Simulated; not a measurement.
IrPt: equation of state with PBE

IrPt:

```
Pt Ir
1.0
     1.39242    0.80392    4.49970
    -1.39242    0.80392    4.49970
     0.00000   -1.60783    4.49970
Pt Ir
1 1
Direct
  0.50000 0.50000 0.50000
  0.00000 0.00000 0.00000
```

The cell comes from a database or a generator and needn't be the stable form of this composition.

```yaml
Program: an electronic-structure code
Task: equation of state
Functional: PBE
Potentials_or_basis: built-in PAW
Cutoff: 420 eV
Density_cutoff: 1680 eV
k_mesh: 11 × 11 × 11
Occupations: fermi-dirac, width 0.05 eV
Spin: no spin polarisation
```

```yaml
Equilibrium_volume: 15.05 Å³/atom
Bulk_modulus_at_fixed_shape_and_positions: 296 GPa
Pressure_derivative_of_the_bulk_modulus: 5.3
```

Energy against volume, from the lowest point:
```csv
volume (Å³/atom),energy (meV/atom)
14.204,49.90
14.506,19.73
14.809,3.65
15.111,0.00
15.413,7.31
15.715,24.29
16.017,49.76
```

All runs of the series together: 19 s on 2 threads of Arm Neoverse V1, on a shared host.

Caveat: the cell was scaled at fixed shape and fractional positions, which overstates the stiffness of a crystal with free parameters, most of all of layers and chains. Spin-orbit coupling is left out, which matters for the levels of Ir, Pt.
